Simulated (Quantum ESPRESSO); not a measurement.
Crystal: MnSe.

```xyz
2
Lattice="0.0000 2.9100 2.9100 2.9100 0.0000 2.9100 2.9100 2.9100 0.0000" Properties=species:S:1:pos:R:3 pbc="T T T"
Se    4.3650    4.3650    4.3650
Mn    0.0000    0.0000    0.0000
```

```yaml
Program: Quantum ESPRESSO 7.5
Task: single point
Functional: PBEsol
Potentials_or_basis: GBRV 1.5 PBEsol
Cutoff: 612 eV
Density_cutoff: 4898 eV
k_mesh: 8 × 8 × 8
Occupations: fermi-dirac, width 0.05 eV
Spin: collinear spin, ferromagnetic start
Starting_moments: "[0.0, 4.0] μB"
```

On this cell: pressure -0.3 GPa; largest force zero by symmetry; net moment 4.88 μB per cell; site moments Se +0.08; Mn +4.19 μB; band gap on the k mesh none (metal or under the smearing width).

The same run follows on a disturbed copy (atoms moved at random, drawn with an rms of 0.05 Å):

```xyz
2
Lattice="0.0000 2.9100 2.9100 2.9100 0.0000 2.9100 2.9100 2.9100 0.0000" Properties=species:S:1:pos:R:3 pbc="T T T"
Se    4.4156    4.3468    4.3783
Mn    0.0541   -0.0025   -0.0437
```

**Question.** What does the disturbed cell give?

**Answer.** The energy (extrapolated to zero smearing) moves by +4.6 meV/atom; pressure -0.2 GPa; largest force 0.314 eV/Å; net moment 4.88 μB per cell; site moments Se +0.08; Mn +4.16 μB; band gap on the k mesh none (metal or under the smearing width).

Forces on the atoms (eV/Å):
```
Se   0.035  0.087 -0.299
Mn  -0.035 -0.087  0.299
```

Stress tensor (GPa, compression positive):
```
-0.14  1.25 -0.36
 1.25 -0.15 -0.13
-0.36 -0.13 -0.24
```

Caveats: a cell with one magnetic atom can't hold antiferromagnetic order, which such compounds often take; semilocal functionals often make such compounds metallic where correlation or magnetic order opens a gap, which also shifts bond lengths.

Cost: of two timed runs behind this (PBEsol single point; inputs of 2 atoms), the shorter needed 72 s of wall time and the longer 6.3 min, on 2 MPI ranks of Intel Xeon at 2.5 GHz (Skylake/Cascade Lake). Launch command of the longer: `OMP_NUM_THREADS=1 mpirun -n 2 pw.x -nk 2 -in pw.in > pw.out`. The hosts were shared with other jobs.
